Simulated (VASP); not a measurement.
# H7ClO3 (Cc) in VASP: electric field gradients with PBE

Aim: the electric field gradients of H7ClO3 with PBE.

All numbers are computed with VASP 6.6.1; they aren't measurements. Logs are shortened: lines on timing, memory, paths and dates and some standing lists are left out, and cuts for length are marked.

### 1 Starting point

The structure is monoclinic, space group Cc (No. 9). The conventional cell has a = 7.770 Å, b = 10.658 Å, c = 6.524 Å, α = 90.00°, β = 124.40°, γ = 90.00°. Around H (site symmetry 1) lie 1 O at 0.98 Å. Around H (site symmetry 1) lie 1 O at 0.98 Å. Around H (site symmetry 1) lie 1 O at 1.02 Å. Around H (site symmetry 1) lie 1 O at 0.98 Å. H (site symmetry 1) is surrounded by 1 O at 1.02 Å. H (site symmetry 1) is surrounded by 1 O at 1.03 Å. H (site symmetry 1) is surrounded by 1 O at 1.08 Å. Around Cl (site symmetry 1) lie 2 H at 1.91 to 1.95 Å.

The cell comes from a database or a generator and needn't be the stable form of this composition.

### 2 Electric field gradients, PBE

Contents of INCAR:

```
  PREC = Accurate
  ENCUT = 520
  EDIFF = 1E-8
  ISMEAR = -1
  SIGMA = 0.02
  LREAL = Auto
  LASPH = T
  NELM = 100
  ALGO = Fast
  ISIF = 2
  LWAVE = F
  LCHARG = F
  GGA = PE
  LEFG = T
  NBANDS = 49
```

Contents of KPOINTS:

```
regular mesh
0
Gamma
  4 4 4
```

Contents of POSCAR:

```
H7ClO3
1.0
    3.8850630000     -5.3289930000      0.0000000000
    3.8850630000      5.3289930000      0.0000000000
   -3.6865700000      0.0000000000      5.3831220000
H Cl O
14 2 6
Direct
    0.2142580000      0.0503080000      0.4099980000
    0.4575860000      0.2953110000      0.5790030000
    0.0503080000      0.2142580000      0.9099980000
    0.2953110000      0.4575860000      0.0790030000
    0.7967750000      0.6778520000      0.7289110000
    0.5651860000      0.5613030000      0.4603790000
    0.6778520000      0.7967750000      0.2289110000
    0.5613030000      0.5651860000      0.9603790000
    0.5497270000      0.8327090000      0.7361460000
    0.3867630000      0.9143730000      0.8671830000
    0.4488520000      0.0421070000      0.6945370000
    0.8327090000      0.5497270000      0.2361460000
    0.9143730000      0.3867630000      0.3671830000
    0.0421070000      0.4488520000      0.1945370000
    0.8166800000      0.1409620000      0.4587520000
    0.1409620000      0.8166800000      0.9587520000
    0.3485130000      0.1569030000      0.5813520000
    0.1569030000      0.3485130000      0.0813520000
    0.6127560000      0.6149220000      0.6358540000
    0.6149220000      0.6127560000      0.1358540000
    0.5162920000      0.9716690000      0.8154930000
    0.9716690000      0.5162920000      0.3154930000
```

Potentials or basis: VASP PAW PBE potentials, release 64 (H, Cl, O).

On the command line:

```sh
cat potpaw_PBE.64/H/POTCAR potpaw_PBE.64/Cl/POTCAR potpaw_PBE.64/O/POTCAR > POTCAR
mpirun -np 1 vasp_std > vasp.out
```

OUTCAR:

```text
PREC = Accurate
   ENCUT = 520
   EDIFF = 1E-8
   ISMEAR = -1
   LREAL = Auto
   LASPH = T
   NELM = 100
   ISIF = 2
   GGA = PE

 ion  position               nearest neighbor table
   1  0.214  0.050  0.410-  17 0.98
   2  0.458  0.295  0.579-  17 0.98
   3  0.050  0.214  0.910-  18 0.98
   4  0.295  0.458  0.079-  18 0.98
   5  0.797  0.678  0.729-  19 1.02
   6  0.565  0.561  0.460-  19 0.98
   7  0.678  0.797  0.229-  20 1.02
   8  0.561  0.565  0.960-  20 0.98
   9  0.550  0.833  0.736-  21 1.02
  10  0.387  0.914  0.867-  21 1.03
  11  0.449  0.042  0.695-  21 1.08  17 1.38
  12  0.833  0.550  0.236-  22 1.02
  13  0.914  0.387  0.367-  22 1.03
  14  0.042  0.449  0.195-  22 1.08  18 1.38
  15  0.817  0.141  0.459-
  16  0.141  0.817  0.959-
  17  0.349  0.157  0.581-   1 0.98   2 0.98  11 1.38
  18  0.157  0.349  0.081-   3 0.98   4 0.98  14 1.38
  19  0.613  0.615  0.636-   6 0.98   5 1.02
  20  0.615  0.613  0.136-   8 0.98   7 1.02
  21  0.516  0.972  0.815-   9 1.02  10 1.03  11 1.08
  22  0.972  0.516  0.315-  12 1.02  13 1.03  14 1.08

  LATTYP: Found a base centered monoclinic cell.
 ALAT       =     7.7701260000
 B/A-ratio  =     1.3716619267
 C/A-ratio  =     0.8396874200
 COS(beta)  =    -0.5650368557

  Lattice vectors:

 A1 = (   3.8850630000,  -5.3289930000,   0.0000000000)
 A2 = (   3.8850630000,   5.3289930000,   0.0000000000)
 A3 = (  -3.6865700000,   0.0000000000,   5.3831220000)

Analysis of symmetry for initial positions (statically):
=====================================================================
 Subroutine PRICEL returns:
 Original cell was already a primitive cell.

 Routine SETGRP: Setting up the symmetry group for a
 base centered monoclinic supercell.

 Subroutine GETGRP returns: Found  2 space group operations
 (whereof  1 operations were pure point group operations)
 out of a pool of  4 trial point group operations.

The static configuration has the point symmetry C_1 .
 The point group associated with its full space group is C_1h.

Analysis of symmetry for dynamics (positions and initial velocities):
=====================================================================
 Subroutine PRICEL returns:
 Original cell was already a primitive cell.

 Routine SETGRP: Setting up the symmetry group for a
 base centered monoclinic supercell.

 Subroutine GETGRP returns: Found  2 space group operations
 (whereof  1 operations were pure point group operations)
 out of a pool of  4 trial point group operations.

The dynamic configuration has the point symmetry C_1 .
 The point group associated with its full space group is C_1h.

 Subroutine INISYM returns: Found  2 space group operations
 (whereof  1 operations are pure point group operations),
 and found     1 'primitive' translations

----------------------------------------------------------------------------------------

                                     Primitive cell

  volume of cell :     222.8986

  direct lattice vectors                    reciprocal lattice vectors
     3.885063000 -5.328993000  0.000000000     0.128698042 -0.093826357  0.088137393
     3.885063000  5.328993000  0.000000000     0.128698042  0.093826357  0.088137393
    -3.686570000  0.000000000  5.383122000     0.000000000  0.000000000  0.185765807

  length of vectors
     6.594837444  6.594837444  6.524477054     0.182029589  0.182029589  0.185765807

  position of ions in fractional coordinates (direct lattice)
     0.214258000  0.050308000  0.409998000
     0.457586000  0.295311000  0.579003000
[... 115 lines left out ...]
   NELM   =    100;   NELMIN=  2; NELMDL= -5     # of ELM steps
   EDIFF  = 0.1E-07   stopping-criterion for ELM
   LREAL  =      T    real-space projection
   EDIFFG = 0.1E-06   stopping-criterion for IOM
   NSW    =      0    number of steps for IOM
   IBRION =     -1    ionic relax: 0-MD 1-quasi-New 2-CG
   NFREE  =      0    steps in history (QN), initial steepest desc. (CG)
   ISIF   =      2    stress and relaxation
   ISYM   =      2    0-nonsym 1-usesym 2-fastsym
   POTIM  = 0.5000    time-step for ionic-motion
   TEBEG  =    0.0;   TEEND  =   0.0 temperature during run
   PSTRESS=    0.0 pullay stress
   NELECT =      64.0000    total number of electrons
   NUPDOWN=      -1.0000    fix difference up-down
   EMIN   =  10.00;   EMAX   =-10.00  energy-range for DOS
   EFERMI =   0.00;   METHOD = LEGACY
   ISMEAR =    -1;   SIGMA  =   0.02  broadening in eV -4-tet -1-fermi 0-gaus
   EFERMI_NEDOS =   21; number of points for ismear=-14 and -15
   IALGO  =     68    algorithm
   IMIX   =      4    mixing-type and parameters
     AMIX     =   0.40;   BMIX     =  1.00
     AMIX_MAG =   1.60;   BMIX_MAG =  1.00
  volume/ion in A,a.u.               =      10.13        68.37
  Fermi-wavevector in a.u.,A,eV,Ry     =   1.080021  2.040944 15.870463  1.166446
  Thomas-Fermi vector in A             =   2.216002
   LORBIT       =      0    0 simple, 1 ext, 2 COOP (PROOUT), +10 PAW based schemes
   GGA     = PE    functional components
   LHFCALC =     F    Hartree Fock is set to
   AEXX    =    0.0000 exact exchange contribution
   IVDW    =     0    specifies the selected vdW correction
   LEPSILON=     F    determine dielectric tensor
   LRPA    =     F    only Hartree local field effects (RPA)
 non-spin polarized calculation
 RMM-DIIS sequential band-by-band and
  energy-cutoff  :      520.00
  volume of cell :      222.90
 maximum number of plane-waves:      6017
 NGX is ok and might be reduce to    50
   NGX = 25   NGY = 25   NGZ = 25

 number of electron      63.9999993 magnetization

 Free energy of the ion-electron system (eV)
  ---------------------------------------------------
  ext. energy  EPLUGINS =         0.00000000
  ---------------------------------------------------
  free energy    TOTEN  =      -101.43343935 eV

  energy without entropy =     -101.43343935  energy(sigma->0) =     -101.43343935

 E-fermi :  -1.2598     XC(G=0):  -7.5539

 val. band max:       -1.7266586020   @ k =   0.0000   0.0000   0.0000
 cond. band min:       2.4534831958   @ k =   0.0000   0.0000   0.0000
 fundamental gap:      4.1801417978
 Fermi energy:        -1.2598380811

 k-point     1 :       0.0000    0.0000    0.0000
  band No.  band energies     occupation
      1     -22.6356      2.00000
      2     -22.5136      2.00000
      3     -21.6816      2.00000
      4     -21.5274      2.00000
      5     -21.5114      2.00000
      6     -21.4972      2.00000
[... 1117 lines left out ...]
     43       8.4912      0.00000
     44       8.4913      0.00000
 [bands above 44 left out]

------------------------ aborting loop because EDIFF is reached ----------------------------------------

  FORCE on cell =-STRESS in cart. coord.  units (eV):
  Direction    XX          YY          ZZ          XY          YZ          ZX
  --------------------------------------------------------------------------------------
  -------------------------------------------------------------------------------------
  Total        0.8960846      0.3433118     -0.2833511      0.0000000      0.0000000      0.3369034
  in kB        6.4409835      2.4676976     -2.0367046      0.0000000      0.0000000      2.4216344
  external PRESSURE =       2.2906588 kB  Pullay stress =       0.0000000 kB

 VOLUME and BASIS-vectors are now :
 -----------------------------------------------------------------------------
  energy-cutoff  :      520.00
  volume of cell :      222.90
      direct lattice vectors                 reciprocal lattice vectors
     3.885063000 -5.328993000  0.000000000     0.128698042 -0.093826357  0.088137393
     3.885063000  5.328993000  0.000000000     0.128698042  0.093826357  0.088137393
    -3.686570000  0.000000000  5.383122000     0.000000000  0.000000000  0.185765807

 POSITION                                       TOTAL-FORCE (eV/Angst)
 -----------------------------------------------------------------------------------
     -0.48363     -0.87369      2.20707         0.094728     -0.067203      0.039740
      0.79052     -0.86476      3.11684         0.241086     -0.059692     -0.027955
     -2.32692      0.87369      4.89863         0.094728      0.067203      0.039740
      2.63380      0.86476      0.42528         0.241086      0.059692     -0.027955
      3.04184     -0.63374      3.92382         0.021583      0.017185     -0.020407
      2.67926     -0.02069      2.47828         0.016300     -0.049461      0.093227
[... 14 lines left out ...]
      2.77445      2.42670      4.38990        -0.031412      0.026941     -0.037719
      4.61774     -2.42670      1.69834        -0.031412     -0.026941     -0.037719
 -----------------------------------------------------------------------------------
    total drift:                               -0.006368     -0.000000     -0.011051

  FREE ENERGIE OF THE ION-ELECTRON SYSTEM (eV)
  ---------------------------------------------------
  free  energy   TOTEN  =      -101.4334393508 eV

  energy  without entropy=     -101.4334393508  energy(sigma->0) =     -101.43343935

 Electric field gradients (V/A^2)
---------------------------------------------------------------------
 ion       V_xx      V_yy      V_zz      V_xy      V_xz      V_yz
---------------------------------------------------------------------
   1     -10.532   -19.156    29.687    -1.252    17.440    -8.915
   2      34.179   -18.816   -15.362     7.901     0.103    -1.630
   3     -10.532   -19.156    29.687     1.252    17.440     8.915
   4      34.179   -18.816   -15.362    -7.901     0.103     1.630
   5       0.438     1.413    -1.851   -14.575     9.760   -10.916
   6     -16.227   -19.464    35.692    -1.853   -14.267     0.857
[... 14 lines left out ...]
  21       6.165    63.146   -69.311     0.997   -77.063    30.744
  22       6.165    63.146   -69.311    -0.997   -77.063   -30.744
---------------------------------------------------------------------

 Electric field gradients after diagonalization (V/A^2)
 (convention: |V_zz| > |V_xx| > |V_yy|)
----------------------------------------------------------------------
 ion       V_xx      V_yy      V_zz     asymmetry (V_yy - V_xx)/ V_zz
----------------------------------------------------------------------
   1     -21.371   -16.189    37.560       0.138
   2     -20.486   -14.846    35.332       0.160
   3     -21.371   -16.189    37.560       0.138
   4     -20.486   -14.846    35.332       0.160
   5     -13.729   -10.114    23.843       0.152
   6     -21.284   -18.098    39.382       0.081
[... 14 lines left out ...]
  21      77.163    44.086  -121.250       0.273
  22      77.163    44.086  -121.250       0.273
----------------------------------------------------------------------

           NMR quadrupolar parameters

 Cq : quadrupolar parameter    Cq=e*Q*V_zz/h
 eta: asymmetry parameters     (V_yy - V_xx)/ V_zz
 Q  : nuclear electric quadrupole moment in mb (millibarn)
----------------------------------------------------------------------
 ion       Cq(MHz)       eta       Q (mb)
----------------------------------------------------------------------
   1       0.091       0.138       1.000
   2       0.085       0.160       1.000
   3       0.091       0.138       1.000
   4       0.085       0.160       1.000
   5       0.058       0.152       1.000
   6       0.095       0.081       1.000
[... 14 lines left out ...]
  21      -0.293       0.273       1.000
  22      -0.293       0.273       1.000
----------------------------------------------------------------------
```

Run time: 10 min. Hardware: 1 thread of Intel Xeon Platinum 8488C (Sapphire Rapids), shared host; peak memory 0.42 GiB.

Results:

```
Free energy            : -101.4334 eV
Pressure               : 0.2 GPa
Largest force          : 0.250 eV/Å
Band gap on the k mesh : 4.18 eV, direct
```

Forces on the atoms (eV/Å):
```
H    0.095 -0.067  0.040
H    0.241 -0.060 -0.028
H    0.095  0.067  0.040
H    0.241  0.060 -0.028
H    0.022  0.017 -0.020
H    0.016 -0.049  0.093
H    0.022 -0.017 -0.020
H    0.016  0.049  0.093
H   -0.014  0.044 -0.020
H   -0.049 -0.031  0.034
H   -0.004 -0.004  0.035
H   -0.014 -0.044 -0.020
H   -0.049  0.031  0.034
H   -0.004  0.004  0.035
Cl  -0.078 -0.042  0.068
Cl  -0.078  0.042  0.068
O   -0.179  0.047 -0.110
O   -0.179 -0.047 -0.110
O   -0.019 -0.030 -0.054
O   -0.019  0.030 -0.054
O   -0.031  0.027 -0.038
O   -0.031 -0.027 -0.038
```

Stress tensor (GPa, compression positive):
```
 0.64  0.00  0.24
 0.00  0.25  0.00
 0.24  0.00 -0.20
```

Levels at points of the mesh, in eV from the valence-band top:
```tsv
k point	band 29	band 30	band 31	band 32	band 33	band 34	band 35	band 36
(0.00, 0.00, 0.00)	-0.61	-0.30	-0.07	0.00	4.18	7.61	7.63	8.07
(0.50, 0.00, 0.00)	-0.56	-0.45	-0.17	-0.02	5.57	6.24	7.22	8.01
(0.50, 0.50, 0.00)	-0.58	-0.46	-0.37	-0.04	5.61	6.37	7.48	7.62
(0.00, 0.00, 0.50)	-0.48	-0.48	-0.04	-0.04	6.07	6.07	7.26	7.26
(0.50, 0.00, 0.50)	-0.56	-0.40	-0.14	-0.02	5.94	6.16	7.52	7.76
(0.50, 0.50, 0.50)	-0.57	-0.57	-0.12	-0.12	6.67	6.67	7.21	7.21
```

Electric field gradients, principal values (V/Å²):
| atom | Vxx | Vyy | Vzz |
| --- | --- | --- | --- |
| 1 H | -16.189 | -21.371 | 37.560 |
| 2 H | -14.846 | -20.486 | 35.332 |
| 3 H | -16.189 | -21.371 | 37.560 |
| 4 H | -14.846 | -20.486 | 35.332 |
| 5 H | -10.114 | -13.729 | 23.843 |
| 6 H | -18.098 | -21.284 | 39.382 |
| 7 H | -10.114 | -13.729 | 23.843 |
| 8 H | -18.098 | -21.284 | 39.382 |
| 9 H | -9.765 | -12.924 | 22.690 |
| 10 H | -8.966 | -12.705 | 21.671 |
| 11 H | -4.672 | -6.093 | 10.764 |
| 12 H | -9.765 | -12.924 | 22.690 |
| 13 H | -8.966 | -12.705 | 21.671 |
| 14 H | -4.672 | -6.093 | 10.764 |
| 15 Cl | -1.523 | -58.151 | 59.674 |
| 16 Cl | -1.523 | -58.151 | 59.674 |
| 17 O | 26.355 | 120.414 | -146.769 |
| 18 O | 26.355 | 120.414 | -146.769 |
| 19 O | 0.052 | 117.269 | -117.322 |
| 20 O | 0.052 | 117.269 | -117.322 |
| 21 O | 44.086 | 77.163 | -121.250 |
| 22 O | 44.086 | 77.163 | -121.250 |
